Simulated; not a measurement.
# MnGaGe (P4/nmm): band structure with PBEsol

Aim: the band structure of MnGaGe with PBEsol.

Everything below comes from runs of the program. Logs are shortened: lines on timing, memory, paths and dates and some standing lists are left out, and cuts for length are marked.

**1. The crystal as given**

It takes space group P4/nmm (No. 129, tetragonal). The conventional cell has a = 3.946 Å, b = 3.946 Å, c = 5.911 Å, α = 90.00°, β = 90.00°, γ = 90.00°. Ge (site symmetry 4mm) has 5 Ga at 2.50 to 2.79 Å and 4 Mn at 2.58 Å as nearest neighbours. Ga (site symmetry 4mm) has 5 Ge at 2.50 to 2.79 Å and 4 Mn at 2.64 Å as nearest neighbours. Mn (site symmetry -4m2) is surrounded by 4 Ge at 2.58 Å and 4 Ga at 2.64 Å and 4 Mn at 2.79 Å.

The cell is a database's computed one.

**2. Band structure, PBEsol, non-collinear spin, ferromagnetic start, spin-orbit coupling**

input.yaml reads:

```yaml
crystal:
  lattice:
    - [3.945957, 0.0, 0.0]
    - [0.0, 3.945957, 0.0]
    - [0.0, 0.0, 5.910882]
  atoms:
    - { symbol: Ge, position: [0.5, 0.0, 0.719053] }
    - { symbol: Ge, position: [0.0, 0.5, 0.280947] }
    - { symbol: Ga, position: [0.5, 0.0, 0.296227] }
    - { symbol: Ga, position: [0.0, 0.5, 0.703773] }
    - { symbol: Mn, position: [0.5, 0.5, 0.0], spin: 4.0, spin_axis: [0.0, 0.0, 4.0] }
    - { symbol: Mn, position: [0.0, 0.0, 0.0], spin: 4.0, spin_axis: [0.0, 0.0, 4.0] }
hamiltonian:
  xc: pbesol
  pseudopotentials: { kind: paw_fr }
magnetization:
  noncollinear: true
  spin_orbit: true
kpoints:
  mp_grid: { grid: [7, 7, 5] }
  band_path:
    path:
      - [[0.0, 0.0, 0.0], [0.0, 0.5, 0.0], [0.5, 0.5, 0.0], [0.0, 0.0, 0.0], [0.0, 0.0, 0.5], [0.0, 0.5, 0.5], [0.5, 0.5, 0.5], [0.0, 0.0, 0.5]]
      - [[0.0, 0.5, 0.0], [0.0, 0.5, 0.5]]
      - [[0.5, 0.5, 0.0], [0.5, 0.5, 0.5]]
    npoints: 14
scf:
  occupations: { method: fermi_dirac, width: 0.05 }
  n_extra_bands: 15
output:
  forces: true
  stress: true
  eigenvalues: true
  fatbands: false
```

Potentials or basis: built-in PAW.

Launch:

```bash
$ dft run input.yaml --threads 2 --pin off --max-ram 5632MiB --backend cpu --events-out ev --progress --plain --runs-dir out
```

Standard output:

```text
Warning: output.stress: scf.convergence.dr2_threshold = 1e-7 eV (the SCF's general default) is looser than the 6e-10 eV advised for a printed stress (1e-10 eV for each atom of the cell: 6). What an SCF threshold leaves in a stress goes as its square root, and in the free energy as the threshold itself, and one threshold admits the most on a small cell: of the crystals measured, under no hybrid functional and no lock of the moments, on runs that ended without the residual-converged pass, on stresses that held no estimate of that error, the worst erred by over 100 MPa in a component at 1e-7 eV an atom and by under 5 at 1e-10. Set scf.convergence.dr2_threshold to 6e-10 eV or tighter. The threshold is an SCF's pass mark: one that does not reach it within its budget of iterations ends unconverged, or closes short of it on a stop that the run arms, and scf.convergence.dr2_threshold's page says what that costs each kind of run
Warning: RAYON_NUM_THREADS=2 ignored (pool sized by the plan → 2); use --threads N
scf.n_extra_bands = 15 over 84 filled bands (N_el = 84.0): the run solves 99 bands
Engine: dft, aarch64-unknown-linux-gnu
Pseudopotentials: kind: paw_fr
Pseudopotential: Ge, paw_fr, valence charge 14, recommended cutoff 420 eV (normal), Ge.paw#standard-fr
Pseudopotential: Ga, paw_fr, valence charge 13, recommended cutoff 420 eV (normal), Ga.paw#standard-fr
[... 90 lines left out ...]
  max |Σ_I F_I| component: 5.55e-17 eV/Å
--- Stress (GPa, compression-positive) ---
       -6.005734       0.000000       0.000000
        0.000000      -6.005734       0.000000
        0.000000       0.000000      -6.645161
  P = ⅓ Tr σ = -6.2189 GPa (-62.189 kbar)
--- Band table (eV; the first three rows and the last of 30) ---
  k-point 0: bands = ["-66.5847", "-66.5609", "-64.2493", "-64.2234", "-36.0884", "-35.9864", "-35.6323", "-35.6166", "-35.1258", "-35.0103", "-33.4997", "-33.3900", "-33.0456", "-33.0220", "-32.8474", "-32.7189", "-11.5618", "-11.5611", "-11.5530", "-11.5522", "-11.5239", "-11.5231", "-11.5217", "-11.5212", "-10.9887", "-10.9882", "-10.9753", "-10.9746", "-10.9555", "-10.9494", "-10.9487", "-10.9428", "-10.9411", "-10.9410", "-10.9363", "-10.9360", "-1.8521", "-1.8506", "-1.8489", "-1.8467", "-1.8460", "-1.8447", "-1.8228", "-1.8205", "-1.4091", "-1.4042", "-1.4019", "-1.3986", "-1.3962", "-1.3918", "-1.3767", "-1.3744", "-1.3643", "-1.3579", "-1.3515", "-1.3509", "1.0328", "1.0480", "4.1902", "4.2129", "6.8643", "7.0734", "7.6731", "8.2629", "9.7040", "9.7308", "10.5231", "10.6177", "10.6370", "10.7190", "10.7207", "10.7454", "10.7956", "10.8698", "11.3771", "11.5198", "11.7439", "11.7772", "11.9157", "11.9732", "12.4379", "12.6846", "12.7591", "13.0045", "13.1891", "13.5781", "13.9672", "14.0218", "15.0767", "15.1992", "15.8886", "16.0005", "16.8566", "16.9570", "17.0420", "17.0660", "17.7647", "17.9094", "18.1291"]
  k-point 1: bands = ["-66.5847", "-66.5609", "-64.2493", "-64.2234", "-36.0884", "-35.9864", "-35.6323", "-35.6166", "-35.1258", "-35.0103", "-33.4997", "-33.3900", "-33.0456", "-33.0220", "-32.8474", "-32.7189", "-11.5621", "-11.5607", "-11.5533", "-11.5519", "-11.5239", "-11.5231", "-11.5216", "-11.5210", "-10.9888", "-10.9880", "-10.9753", "-10.9746", "-10.9555", "-10.9494", "-10.9487", "-10.9428", "-10.9411", "-10.9408", "-10.9362", "-10.9359", "-1.8514", "-1.8497", "-1.8479", "-1.8469", "-1.8444", "-1.8436", "-1.8237", "-1.8213", "-1.4065", "-1.4016", "-1.4015", "-1.3988", "-1.3958", "-1.3921", "-1.3764", "-1.3745", "-1.3659", "-1.3596", "-1.3519", "-1.3511", "1.1985", "1.2102", "3.5633", "3.5709", "7.3703", "7.7280", "8.1141", "8.6216", "9.5025", "9.5436", "10.2346", "10.3294", "10.3321", "10.5233", "10.5440", "10.9967", "11.0859", "11.2646", "11.3508", "11.4554", "11.7446", "11.8085", "11.9272", "11.9849", "12.4378", "12.7572", "13.2544", "13.5032", "13.5841", "13.8061", "13.9572", "14.0126", "15.0764", "15.1102", "15.1895", "15.2039", "16.0727", "16.1152", "16.4454", "16.8396", "16.9774", "17.2316", "17.5932"]
  k-point 2: bands = ["-66.5847", "-66.5609", "-64.2493", "-64.2234", "-36.0884", "-35.9864", "-35.6323", "-35.6166", "-35.1258", "-35.0103", "-33.4997", "-33.3900", "-33.0456", "-33.0220", "-32.8475", "-32.7189", "-11.5624", "-11.5604", "-11.5536", "-11.5516", "-11.5240", "-11.5232", "-11.5213", "-11.5208", "-10.9890", "-10.9879", "-10.9754", "-10.9744", "-10.9555", "-10.9494", "-10.9487", "-10.9428", "-10.9410", "-10.9405", "-10.9360", "-10.9357", "-1.8521", "-1.8477", "-1.8470", "-1.8452", "-1.8426", "-1.8402", "-1.8258", "-1.8232", "-1.4014", "-1.4009", "-1.3993", "-1.3963", "-1.3949", "-1.3931", "-1.3759", "-1.3745", "-1.3695", "-1.3632", "-1.3527", "-1.3514", "1.6664", "1.6755", "2.5750", "2.6193", "7.6607", "8.3385", "9.2615", "9.2999", "9.3485", "9.5507", "9.9280", "10.0107", "10.0979", "10.1578", "10.5236", "11.1428", "11.5241", "11.6031", "11.7476", "11.7672", "11.7800", "11.8531", "11.8683", "12.0478", "12.1063", "12.4378", "13.3722", "13.5766", "13.9524", "14.0109", "14.0964", "14.1574", "14.5594", "14.9378", "15.0758", "15.1972", "15.2090", "15.2315", "15.4422", "15.8371", "16.5261", "16.6773", "17.2063"]
  k-point 29: bands = ["-66.5733", "-66.5721", "-64.2369", "-64.2356", "-36.0457", "-36.0406", "-35.6246", "-35.6238", "-35.0688", "-35.0631", "-33.4570", "-33.4516", "-33.0340", "-33.0328", "-32.7812", "-32.7749", "-11.5597", "-11.5596", "-11.5509", "-11.5508", "-11.5219", "-11.5218", "-11.5210", "-11.5209", "-10.9858", "-10.9858", "-10.9722", "-10.9722", "-10.9535", "-10.9532", "-10.9468", "-10.9465", "-10.9380", "-10.9380", "-10.9331", "-10.9331", "-1.8695", "-1.8694", "-1.8629", "-1.8628", "-1.8234", "-1.8230", "-1.8204", "-1.8200", "-1.4250", "-1.4249", "-1.4179", "-1.4178", "-1.3715", "-1.3714", "-1.3704", "-1.3697", "-1.3587", "-1.3584", "-1.3537", "-1.3531", "4.4208", "4.4249", "4.6666", "4.6801", "6.4996", "6.6163", "6.9035", "6.9716", "7.9455", "8.1358", "8.5871", "8.7713", "8.8102", "8.9339", "9.2000", "9.4575", "10.4285", "10.4981", "10.9760", "11.0714", "11.2691", "11.3619", "11.5296", "11.5772", "12.1712", "12.1805", "12.3488", "12.4728", "13.7926", "13.8705", "13.8792", "13.9472", "14.3345", "14.3654", "15.2270", "15.3280", "15.4643", "15.5904", "15.9022", "16.1213", "17.3255", "17.8671", "17.9146"]
```

It took 5.6 min on 2 threads of Arm Neoverse V1, shared host; peak memory 1.4 GiB.

Results:

- Free energy: -23732.3303 eV
- Pressure: -6.2 GPa
- Largest force: 0.314 eV/Å
- Band gap on the k mesh: none (metal or under the smearing width)
- Net moment: 4.19 μB per cell
- Absolute moment: 4.81 μB per cell

Forces in eV/Å, atoms in the order of the input:
```
Ge   0.000  0.000  0.314
Ge   0.000  0.000 -0.314
Ga   0.000  0.000 -0.250
Ga   0.000  0.000  0.250
Mn   0.000  0.000  0.000
Mn   0.000  0.000  0.000
```

Levels at the corners of the path, in eV from the Fermi level:
```csv
point,band 81,band 82,band 83,band 84,band 85,band 86,band 87,band 88
Γ,-1.04,-0.80,-0.72,-0.48,-0.29,0.10,0.49,0.54
X,-0.98,-0.98,-0.93,-0.93,0.27,0.27,0.65,0.65
M,-1.45,-1.45,-1.28,-1.28,-0.19,-0.19,0.05,0.05
Γ,-1.04,-0.80,-0.72,-0.48,-0.29,0.10,0.49,0.54
Z,-1.30,-1.04,-0.09,0.10,0.43,0.47,0.49,0.54
R,-1.14,-1.14,0.23,0.23,0.53,0.53,1.03,1.03
A,-1.29,-1.29,-1.07,-1.07,0.42,0.42,0.43,0.43
Z,-1.30,-1.04,-0.09,0.10,0.43,0.47,0.49,0.54
X,-0.98,-0.98,-0.93,-0.93,0.27,0.27,0.65,0.65
R,-1.14,-1.14,0.23,0.23,0.53,0.53,1.03,1.03
M,-1.45,-1.45,-1.28,-1.28,-0.19,-0.19,0.05,0.05
A,-1.29,-1.29,-1.07,-1.07,0.42,0.42,0.43,0.43
```

Moments on the atoms (μB; x, y, z):
```
Ge   0.00  0.00 -0.03
Ge   0.00  0.00 -0.03
Ga   0.00  0.00 -0.01
Ga   0.00  0.00 -0.01
Mn   0.00  0.00  2.04
Mn   0.00  0.00  2.04
```

Caveat: the PAW data sets come from PBE, with cores solved anew for the run's functional, which leaves a small shift of forces and pressure; the thresholds are loose for stress.
